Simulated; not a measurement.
**Relaxation of Nb2Bi2PbO9**

Wanted: the geometry at rest of Nb2Bi2PbO9 (a database entry, slightly rescaled), relaxing cell and atoms at 20 GPa, and its electronic structure there.

All numbers below are computed with an electronic-structure code (DFT, PBE, no spin polarisation, plane waves, PAW).

### 1 Geometry

It takes space group Fmmm (No. 69, orthorhombic). The conventional cell has a = 5.510 Å, b = 5.521 Å, c = 25.612 Å, α = 90.00°, β = 90.00°, γ = 90.00°. Around Bi (site symmetry mm2) lie 4 O at 2.31 Å. O (site symmetry 222) is surrounded by 4 Bi at 2.31 Å. O (site symmetry mmm) is surrounded by 2 Nb at 2.25 Å and 4 Pb at 2.75 to 2.76 Å. Pb (site symmetry mmm) is surrounded by 12 O at 2.75 to 2.98 Å. O (site symmetry 2) is surrounded by 2 Nb at 1.95 Å. Nb (site symmetry mm2) has 6 O at 1.95 to 2.25 Å as nearest neighbours. Only part of the 7 independent sites is listed.

Structure file:

```
CELL_PARAMETERS angstrom
-2.75481 2.76032 0.00000
2.75481 0.00000 12.80594
2.75481 2.76032 0.00000
ATOMIC_POSITIONS crystal
Bi 0.20200 0.40400 0.79800
Bi 0.79800 0.59600 0.20200
O 0.25000 0.50000 0.25000
O 0.50000 0.00000 0.50000
Pb 0.00000 0.00000 0.00000
O 0.08800 0.17600 0.41200
O 0.41200 0.82400 0.08800
Nb 0.41200 0.82400 0.58800
Nb 0.58800 0.17600 0.41200
O 0.32400 0.64800 0.67600
O 0.67600 0.35200 0.32400
O 0.91200 0.82400 0.58800
O 0.58800 0.17600 0.91200
O 0.75000 0.50000 0.75000
```

It starts from an earlier solution of the starting cell (checkpoint.read).

### 2 Relaxing

Input file input.yaml:

```yaml
crystal:
  lattice:
    - [-2.754808, 2.760325, 0.0]
    - [2.754808, 0.0, 12.805943]
    - [2.754808, 2.760325, 0.0]
  atoms:
    - { symbol: Bi, position: [0.202, 0.404, 0.798] }
    - { symbol: Bi, position: [0.798, 0.596, 0.202] }
    - { symbol: O, position: [0.25, 0.5, 0.25] }
    - { symbol: O, position: [0.5, 0.0, 0.5] }
    - { symbol: Pb, position: [0.0, 0.0, 0.0] }
    - { symbol: O, position: [0.088, 0.176, 0.412] }
    - { symbol: O, position: [0.412, 0.824, 0.088] }
    - { symbol: Nb, position: [0.412, 0.824, 0.588] }
    - { symbol: Nb, position: [0.588, 0.176, 0.412] }
    - { symbol: O, position: [0.324, 0.648, 0.676] }
    - { symbol: O, position: [0.676, 0.352, 0.324] }
    - { symbol: O, position: [0.912, 0.824, 0.588] }
    - { symbol: O, position: [0.588, 0.176, 0.912] }
    - { symbol: O, position: [0.75, 0.5, 0.75] }
  symmetry: { tolerance: 0.0003 }
kpoints:
  mp_grid: { grid: [6, 6, 6], shift: [0, 0, 0] }
magnetization:
  spin_polarized: false
scf:
  occupations: { method: fermi_dirac }
  lower_state_search: "off"
hamiltonian:
  pseudopotentials: { kind: paw }
  xc: pbe
basis:
  ecutwfc: 420
  fft_grid_basis: typed
relax:
  max_steps: 60
  cell: { p_target: 20.0 }
  f_tol: 0.03
output:
  forces: true
  stress: true
  eigenvalues: true
  populations: true
  elf: true
  write_potential: true
  volumetric_format: npy
  dos:
    e_range: [-12, 8]
    de: 0.05
    projected: { site_lists: { Bi: [Bi], Nb: [Nb], O: [O], Pb: [Pb] } }
  bader: false
checkpoint:
  read: saved_state
```

Launch:

```console
$ dft run input.yaml --threads 2 --pin off --max-ram 2560MiB --backend cpu --events-out ev --progress --plain --runs-dir out
```

The log of the run (excerpt; [...] marks lines left out):

```text
Warning: checkpoint.read: basis.xc_grid differs: saved 1, current 2 (points along each axis for each point of the dense box; where the key is left out runs that use forces, runs that use the stress, dielectric runs by a finite field, finite-displacement phonons, runs of [...]
Warning: RAYON_NUM_THREADS=2 ignored (pool sized by the plan → 2); use --threads N
[...]
Pseudopotentials: kind: paw
Pseudopotential: Bi, paw, valence charge 15, recommended cutoff 420 eV (normal), Bi.paw
Pseudopotential: O, paw, valence charge 6, recommended cutoff 420 eV (normal), O.paw
Pseudopotential: Pb, paw, valence charge 14, recommended cutoff 420 eV (normal), Pb.paw
Pseudopotential: Nb, paw, valence charge 13, recommended cutoff 420 eV (normal), Nb.paw
Functional definition: PBE
[...]
Crystal: 14 atoms, lattice volume = 194.757 Å³
Basis set: ecut = 420 eV, 3863 PW (Γ), exchange–correlation on 54×180×54 points (8 copies of the dense FFT grid, shifted against one another)
Bands: 76, of which v1, the nominal top of the filled ones, is band 62 counted from 1 (61 counted from 0)
Symmetry: 8 space group operations
Space group: Fmmm (ITA 69), of the structure as read, at distance tolerance 1.7e-3 Å
k-points: 46 of 216
[...]
SCF iter   1: F=—  HF=-50913.066469 eV  |F-HF|=—  |Δ(HF+E_count)|=         —  Δρ=2.27e-3  dr2=3.05e-2  ethr=2.63e-5  ⟨swp⟩=2.3  Hψ=19056  notcnv=0
[...]
relax step   1: F+E_penalty+E_count = -50913.06480078 eV  Δ(F+E_penalty+E_count) = +0.000e0 eV  max|allowed force component| = 4.854e0 eV/Å  Δτ_max = 0.0000 Å  P = -1.957 GPa  Ω = 194.757 Å³  (6 SCF iters, dr2 threshold 1.00e-7 eV, accepted)
[...]
relax step   3: F+E_penalty+E_count = -50914.11565280 eV  Δ(F+E_penalty+E_count) = +8.239e-1 eV  max|allowed force component| = 4.751e0 eV/Å  Δτ_max = 0.0829 Å  P = +25.612 GPa  Ω = 170.216 Å³  energy of the carried Pulay correction = +9.384e-2 eV  (7 SCF iters, dr2 threshold 1.40e-6 eV, accepted)
[...]
relax step   5: F+E_penalty+E_count = -50914.87548850 eV  Δ(F+E_penalty+E_count) = -1.011e0 eV  max|allowed force component| = 5.857e-1 eV/Å  Δτ_max = 0.1097 Å  P = +17.907 GPa  Ω = 172.665 Å³  energy of the carried Pulay correction = +8.391e-2 eV  (6 SCF iters, dr2 threshold 1.40e-6 eV, accepted)
[...]
relax step   7: F+E_penalty+E_count = -50914.67028887 eV  Δ(F+E_penalty+E_count) = +1.593e-2 eV  max|allowed force component| = 1.563e-2 eV/Å  Δτ_max = 0.0048 Å  P = +20.083 GPa  Ω = 170.700 Å³  energy of the carried Pulay correction = +9.187e-2 eV  (6 SCF iters, dr2 threshold 4.46e-7 eV, accepted)
relax step   8: F+E_penalty+E_count = -50914.67086489 eV  Δ(F+E_penalty+E_count) = -5.760e-4 eV  max|allowed force component| = 1.648e-2 eV/Å  Δτ_max = 0.0022 Å  P = +20.029 GPa  Ω = 170.703 Å³  energy of the carried Pulay correction = +9.185e-2 eV  (6 SCF iters, accepted)
relax step   9: F+E_penalty+E_count = -50914.63261967 eV  Δ(F+E_penalty+E_count) = +3.825e-2 eV  max|allowed force component| = 1.634e-2 eV/Å  Δτ_max = 0.0000 Å  P = +19.603 GPa  Ω = 170.703 Å³  stress off target by 5.83e-1 GPa  SCF on the basis re-selected at this cell (its energy is not [...]
```

### 3 The output, continued

The log, continued:

```text
relax step  10: F+E_penalty+E_count = -50914.58962871 eV  Δ(F+E_penalty+E_count) = +4.299e-2 eV  max|allowed force component| = 3.066e-2 eV/Å  Δτ_max = 0.0068 Å  P = +19.911 GPa  Ω = 170.339 Å³  energy of the carried Pulay correction = +1.532e-3 eV  (6 SCF iters, dr2 threshold 8.49e-7 eV, accepted)
relax step  11: F+E_penalty+E_count = -50914.57992414 eV  Δ(F+E_penalty+E_count) = +9.705e-3 eV  max|allowed force component| = 5.421e-2 eV/Å  Δτ_max = 0.0034 Å  P = +19.960 GPa  Ω = 170.259 Å³  energy of the carried Pulay correction = +1.867e-3 eV  (6 SCF iters, dr2 threshold 5.88e-8 eV, accepted)
relax step  12: F+E_penalty+E_count = -50914.57872280 eV  Δ(F+E_penalty+E_count) = +1.201e-3 eV  max|allowed force component| = 2.235e-3 eV/Å  Δτ_max = 0.0013 Å  P = +20.008 GPa  Ω = 170.248 Å³  energy of the carried Pulay correction = +1.910e-3 eV  (6 SCF iters, dr2 threshold 1.84e-7 eV, accepted)
iter 1 solved again at ethr=1.12e-7 eV; its pass at ethr=3.10e-3 eV (dr2=1.39e-4 eV) is discarded
SCF iter   1: F=—  HF=-50914.577204 eV  |F-HF|=—  |Δ(HF+E_count)|=         —  Δρ=3.30e-5  dr2=2.92e-7  ethr=1.12e-7  ⟨swp⟩=4.0  Hψ=24208  notcnv=0
preconditioner: auto → Resta (q_TF=auto, 2.588 Å⁻¹)  ε∞=4.8  [insulator: Δε(μ)=1.360 eV  Ē_g=15.075 eV  σ=0.100 eV  W_gap=1.00  n_scr=60 (ndim 8)  ℏωp=29.6 eV  f_vac=0.002  D(μ)=0.00/eV (n_scr^D=0)  ε∞_Penn≈4.8]
SCF iter   2: F=—  HF=-50914.576953 eV  |F-HF|=—  |Δ(HF+E_count)|=   2.50e-4  Δρ=1.68e-5  dr2=7.15e-8  ethr=2.36e-10  ⟨swp⟩=3.0  Hψ=8790  notcnv=0
SCF iter   3: F=—  HF=-50914.576954 eV  |F-HF|=—  |Δ(HF+E_count)|=   1.45e-7  Δρ=6.65e-6  dr2=1.15e-8  ethr=5.77e-11  ⟨swp⟩=2.0  Hψ=5044  notcnv=0
SCF iter   4: F=—  HF=-50914.576954 eV  |F-HF|=—  |Δ(HF+E_count)|=   3.02e-8  Δρ=1.27e-6  dr2=7.37e-10  ethr=9.25e-12  ⟨swp⟩=2.0  Hψ=5466  notcnv=0
iter 5 did not close the SCF: its close was put off for the readings that it lacked (scf_convergence_deferred on its scf_iter line)
SCF iter   5: F=-50914.576954 eV  HF=-50914.576954 eV  |F-HF|=1.46e-11  |Δ(HF+E_count)|=  7.57e-10  Δρ=1.71e-7  dr2=3.42e-11  ethr=1.00e-12  ⟨swp⟩=2.0  Hψ=5073  notcnv=0
SCF iter   6: F=-50914.576954 eV  HF=-50914.576954 eV  |F-HF|=1.46e-11  |Δ(HF+E_count)|=  1.46e-11  Δρ=5.19e-8  dr2=2.68e-12  ethr=1.00e-12  ⟨swp⟩=5.9  Hψ=18246  notcnv=0
SCF 13 converged in 6 iterations: F = -50914.576954 eV  dr2 = 2.68e-12
relax step  13: F+E_penalty+E_count = -50914.57695367 eV  Δ(F+E_penalty+E_count) = +1.769e-3 eV  max|allowed force component| = 2.114e-3 eV/Å  Δτ_max = 0.0000 Å  P = +19.995 GPa  Ω = 170.248 Å³  stress off target by 3.29e-2 GPa  SCF on the basis re-selected at this cell (its energy is not comparable with the rows above)  (6 SCF iters)
basis re-selected at this cell: Δ(F+E_penalty+E_count) = +1.769e-3 eV, ΔP = -0.013 GPa vs the last step (what re-selecting the basis moved, of the pressure what is left beyond the Pulay correction that the steps carried, after the strain that the cell walked since its last selection, with what the two solves' SCF thresholds leave and, on support functions, any second-order correction that the steps lacked; it is no measure of the basis error at this ecutwfc). This SCF's stress stands 3.29e-2 GPa from its target on what of the cell is left free (relax.cell.stress_tol is 5.00e-2 GPa) and its largest allowed force component is 2.11e-3 eV/Å (relax.f_tol is 3.00e-2 eV/Å): within both
SCF converged after 6 iterations
Free energy (F): -50914.576954 eV
Harris-Foulkes:  -50914.576954 eV  (|F-HF|=1.46e-11)
Internal energy: -50914.576704 eV  (E = F + TS)
E sigma→0 (E₀):  -50914.576829 eV
Entropy (-TS):   -0.000250 eV (-0.018 meV/atom)
Fermi energy:    12.839076 eV
--- Per-component energies (eV) ---
  E_band       = -201.656659
  E_kinetic    = 3281.632129
  E_local      = -7542.710976  (includes V_loc(G=0)·N_el)
  E_nonlocal   = 2142.156921
  E_hartree    = 2532.031412
  E_xc         = -1551.299567
  E_vxc        = -1710.417790  (∫ρ·V_xc dr)
  E_paw        = -39296.235196  (= ΣΔE_a)
  E_vpaw       = -1436.401182  (= ΣTr[D̂ρ^β])
  E_aug_tail   = 0.021441  (compensation charges beyond the density's cutoff)
  E_ewald      = -10480.172867
  E_smearing   = -0.000250  (= −TS)
  E_closure    = -0.000000  (closes the sum)
  Σ components = -50914.576954   (vs F -50914.576954, Δ=0.00e0)
--- Forces (eV/Å), atoms counted from 1 ---
  atom   1  Bi     0.00000000     0.00000000     0.00211371
  atom   2  Bi     0.00000000    -0.00000000    -0.00211371
  atom   3  O      0.00000000    -0.00000000     0.00000000
  atom   4  O      0.00000000     0.00000000     0.00000000
  atom   5  Pb     0.00000000     0.00000000     0.00000000
  atom   6  O      0.00000000     0.00000000     0.00020938
  atom   7  O      0.00000000     0.00000000    -0.00020938
  atom   8  Nb     0.00000000     0.00000000     0.00157648
  atom   9  Nb     0.00000000    -0.00000000    -0.00157648
  atom  10  O      0.00000000    -0.00000000    -0.00019161
  atom  11  O      0.00000000     0.00000000     0.00019161
  atom  12  O      0.00000000    -0.00000000    -0.00020938
  atom  13  O      0.00000000    -0.00000000     0.00020938
  atom  14  O      0.00000000     0.00000000    -0.00000000
  max |Σ_I F_I| component: 2.17e-19 eV/Å
--- Stress (GPa, compression-positive) ---
       20.009334       0.000000      -0.000000
        0.000000      20.008703       0.000000
       -0.000000       0.000000      19.967118
  P = ⅓ Tr σ = 19.9951 GPa (199.951 kbar)
--- Band table (eV; the first three rows and the last of 46) ---
  k-point 0: bands = ["-42.6714", "-42.6708", "-18.9929", "-18.9525", "-18.9236", "-18.9236", "-18.9222", "-18.9222", "-10.2300", "-9.9546", "-9.9546", "-9.9366", "-9.9168", "-9.8800", "-9.8562", "-9.8562", "-9.8506", "-9.8060", "-7.2373", "-6.1989", "-6.0476", "-5.7095", "-5.6312", "-4.8113", "-4.4748", "-4.1089", "-3.8486", "-3.3813", "-3.3813", "-3.3393", "-3.3049", "-3.1173", "2.4808", "4.8814", "5.6367", "6.6540", "6.6540", "7.2971", "8.0989", "8.0990", "8.7150", "9.0839", "9.0839", "9.1192", "9.1192", "9.3891", "9.7083", "9.8654", "9.8902", "9.8902", "10.1016", "10.1016", "10.1568", "10.3393", "10.3393", "10.6152", "10.6152", "10.7075", "10.8276", "10.8276", "10.8648", "11.9221", "13.4968", "13.5010", "15.0363", "15.2793", "15.2793", "15.3673", "15.8263", "15.8263", "17.3101", "18.1564", "18.1703", "18.2216", "18.2216", "19.5993"]
  k-point 1: bands = ["-42.6704", "-42.6699", "-18.9931", "-18.9791", "-18.9768", "-18.9491", "-18.9216", "-18.9202", "-10.2190", "-9.9514", "-9.9468", "-9.9326", "-9.9225", "-9.8928", "-9.8805", "-9.8661", "-9.8343", "-9.8101", "-7.0196", "-6.0479", "-5.9340", "-5.5302", "-5.4411", "-4.7797", "-4.4449", "-4.2396", "-3.8315", "-3.3810", "-3.3504", "-3.3278", "-3.3194", "-3.1597", "2.2885", "4.4832", "5.1703", "6.7218", "6.8582", "7.5349", "7.9617", "8.1556", "8.3649", "8.5506", "8.8327", "8.9822", "9.0464", "9.2148", "9.3076", "9.5904", "9.7379", "9.7984", "9.8481", "9.8994", "10.0735", "10.1134", "10.3437", "10.3711", "10.5883", "10.8431", "10.8678", "11.0594", "11.1416", "11.8410", "14.2766", "14.2777", "15.2846", "15.3120", "15.6600", "15.8282", "15.8729", "16.0265", "17.4588", "17.6899", "18.0100", "18.5664", "18.6879", "18.8895"]
  k-point 2: bands = ["-42.6685", "-42.6680", "-19.0890", "-19.0866", "-18.9845", "-18.9453", "-18.9176", "-18.9161", "-10.1902", "-10.0381", "-9.9430", "-9.9282", "-9.9082", "-9.8930", "-9.8834", "-9.8501", "-9.8255", "-9.8178", "-6.4371", "-5.9003", "-5.8806", "-4.9819", "-4.8633", "-4.8089", "-4.6566", "-4.2405", "-3.7863", "-3.3805", "-3.3495", "-3.3480", "-3.2883", "-3.2172", "2.1766", "3.5363", "4.5434", "6.6635", "6.9180", "7.1571", "7.4250", "7.7225", "7.9965", "8.1744", "8.2687", "8.6116", "8.7268", "8.8886", "9.0031", "9.1751", "9.2016", "9.4955", "9.5485", "9.9563", "9.9648", "10.1303", "10.1974", "10.6011", "10.9519", "10.9937", "11.1937", "11.4089", "11.5553", "11.6867", "15.2518", "15.5873", "15.6354", "15.9706", "16.2764", "16.4242", "16.6136", "16.6890", "16.9506", "17.1620", "17.5303", "17.7018", "18.0708", "18.3316"]
  k-point 45: bands = ["-42.6638", "-42.6633", "-19.1316", "-19.1316", "-19.1299", "-19.1299", "-18.9727", "-18.9339", "-10.2050", "-10.2049", "-9.9119", "-9.9118", "-9.8478", "-9.8477", "-9.8406", "-9.8406", "-9.8388", "-9.8388", "-5.0691", "-5.0684", "-4.9723", "-4.6127", "-4.6090", "-4.4115", "-4.4081", "-4.2788", "-4.0066", "-3.3560", "-3.2617", "-3.1097", "-3.1092", "-2.8052", "1.7757", "1.7774", "4.4409", "5.8308", "5.8490", "5.8564", "6.1217", "6.4750", "6.4821", "6.4863", "6.5015", "7.4342", "7.5026", "7.8311", "8.1795", "8.6992", "9.1009", "9.2777", "9.3188", "10.3118", "10.4776", "10.6747", "10.9410", "10.9414", "11.3159", "11.3240", "11.3473", "11.3716", "11.4349", "11.7015", "16.2314", "16.2667", "16.6992", "16.7579", "16.8538", "17.3868", "17.6431", "17.7191", "18.2789", "18.3467", "18.3628", "18.8209", "18.8648", "19.0956"]
--- Relaxed structure (11 steps of the walk, 11 accepted, 2 SCFs on fresh bases) ---
  F+E_penalty+E_count = -50914.57695367 eV   max|allowed force component| = 2.114e-3 eV/Å   (the final SCF, on the basis selected at the relaxed cell)
  cell:  # Å, volume = 170.2480 Å³
    - [-2.7357396927321562, 2.735750562989306, 0.0]
    - [2.7357396927321562, 0.0, 11.37367613076244]
    - [2.7357396927321562, 2.735750562989306, 0.0]
  atoms:
    - { symbol: Bi, position: [0.19846307929379806, 0.39692615858759633, 0.8015369207062017] }
    - { symbol: Bi, position: [0.8015369207062017, 0.6030738414124036, 0.19846307929379803] }
    - { symbol: O, position: [0.24999999999999994, 0.49999999999999994, 0.24999999999999992] }
    - { symbol: O, position: [0.4999999999999999, 1.8142282607472132e-20, 0.4999999999999999] }
    - { symbol: Pb, position: [9.071141303736712e-21, 1.8142282607472132e-20, -9.071141303735392e-21] }
    - { symbol: O, position: [0.08376470157375648, 0.16752940314751302, 0.4162352984262434] }
    - { symbol: O, position: [0.4162352984262433, 0.8324705968524867, 0.08376470157375654] }
    - { symbol: Nb, position: [0.40806894378733455, 0.8161378875746692, 0.5919310562126652] }
    - { symbol: Nb, position: [0.5919310562126652, 0.18386211242533054, 0.4080689437873346] }
    - { symbol: O, position: [0.32755270835144434, 0.6551054167028889, 0.6724472916485554] }
    - { symbol: O, position: [0.6724472916485555, 0.3448945832971112, 0.32755270835144423] }
    - { symbol: O, position: [0.9162352984262433, 0.8324705968524867, 0.5837647015737564] }
    - { symbol: O, position: [0.5837647015737564, 0.16752940314751302, 0.9162352984262434] }
    - { symbol: O, position: [0.7499999999999999, 0.49999999999999994, 0.7499999999999999] }
--- Löwdin populations: 14 sites ---
  site symbol       q [e]
     0     Bi     13.5399
     1     Bi     13.5399
     2      O      6.7433
     3      O      6.7630
     4     Pb     12.9914
     5      O      6.6538
     6      O      6.6538
     7     Nb     11.5781
     8     Nb     11.5781
     9      O      6.6679
    10      O      6.6679
    11      O      6.6538
    12      O      6.6538
    13      O      6.7433
  spilling = 0.004611 (of n_electrons = 124.000000)
```

It took 6.5 min on 2 threads of Arm Neoverse V1, shared host; peak memory 0.88 GiB.

Step by step:

| step | energy from step 1 (eV/cell) | largest force component (eV/Å) | pressure (GPa) | volume (Å³) |
| --- | --- | --- | --- | --- |
| 1 | 0.0000 | 4.8539 | -1.96 | 194.76 |
| 2 | -1.8748 | 2.4631 | 14.28 | 178.62 |
| 3 | -1.0509 | 4.7509 | 25.61 | 170.22 |
| 4 | -0.7994 | 1.5443 | 23.51 | 165.99 |
| 5 | -1.8107 | 0.5857 | 17.91 | 172.67 |
| 6 | -1.6214 | 0.0845 | 19.93 | 170.84 |
| 7 | -1.6055 | 0.0156 | 20.08 | 170.70 |
| 8 | -1.6061 | 0.0165 | 20.03 | 170.70 |
| 9 | -1.5678 | 0.0163 | 19.60 | 170.70 |
| 10 | -1.5248 | 0.0307 | 19.91 | 170.34 |
| 11 | -1.5151 | 0.0542 | 19.96 | 170.26 |
| 12 | -1.5139 | 0.0022 | 20.01 | 170.25 |
| 13 | -1.5122 | 0.0021 | 20.00 | 170.25 |

Step 1 is the start. Steps 9, 13 repeat the geometry before on a plane-wave basis chosen anew for that cell, so the energy can jump there without any move; the table keeps such jumps.

| input's cell | before | after | change |
| --- | --- | --- | --- |
| a (Å) | 3.900 | 3.869 | -0.8 % |
| b (Å) | 13.099 | 11.698 | -10.7 % |
| c (Å) | 3.900 | 3.869 | -0.8 % |
| α (°) | 81.46 | 80.48 | -0.97° |
| β (°) | 89.89 | 90.00 | +0.11° |
| γ (°) | 98.54 | 99.52 | +0.97° |
| volume (Å³/atom) | 13.91 | 12.16 | -12.6 % |

The largest move, 0.10 Å, apart from the change of the cell, is shared by several atoms, O6 among them.

At a target of 20 GPa the walk lowers the enthalpy E + PV, so the energy alone may rise.

### 4 Density of states

Counts of states in windows (eV from the Fermi level; tetrahedra), total and projected:

| from | to | total | Bi p | Nb d | O p |
| --- | --- | --- | --- | --- | --- |
| -9.0 | -8.0 | 2.10 | 0.02 | 0.23 | 0.56 |
| -8.0 | -7.0 | 0.41 | 0.00 | 0.02 | 0.10 |
| -7.0 | -6.0 | 5.24 | 0.42 | 1.19 | 3.32 |
| -6.0 | -5.0 | 7.89 | 0.66 | 1.29 | 5.34 |
| -5.0 | -4.0 | 8.18 | 0.45 | 1.07 | 5.94 |
| -4.0 | -3.0 | 9.43 | 0.39 | 0.79 | 7.33 |
| -3.0 | -2.0 | 12.27 | 0.42 | 0.44 | 10.56 |
| -2.0 | -1.0 | 10.71 | 0.26 | 0.12 | 9.46 |
| -1.0 | 0.0 | 0.33 | 0.01 | 0.00 | 0.26 |
| 0.0 | 1.0 | 0.04 | 0.00 | 0.04 | 0.00 |
| 1.0 | 2.0 | 0.72 | 0.01 | 0.59 | 0.10 |
| 2.0 | 3.0 | 4.44 | 0.48 | 2.59 | 0.88 |
| 3.0 | 4.0 | 8.74 | 1.52 | 3.85 | 1.88 |

On the mesh the valence top lies at -0.70 eV and the conduction bottom at 0.66 eV on this scale.

### 5 Atomic charges

By element, from the tables in the log (a charge is positive for electrons lost): Löwdin charges also hold the electrons that the projection spills.

| element | atoms | Löwdin charge (e) |
| --- | --- | --- |
| Bi | 2 | +1.46 |
| O | 9 | -0.76 to -0.65 |
| Pb | 1 | +1.01 |
| Nb | 2 | +1.42 |

Löwdin charges rest on a small set of atomic orbitals that misses 0.5 % of the electrons, so they need not add up to the cell's charge and can differ from Bader's even in sign.

[end of part 1 of 2]
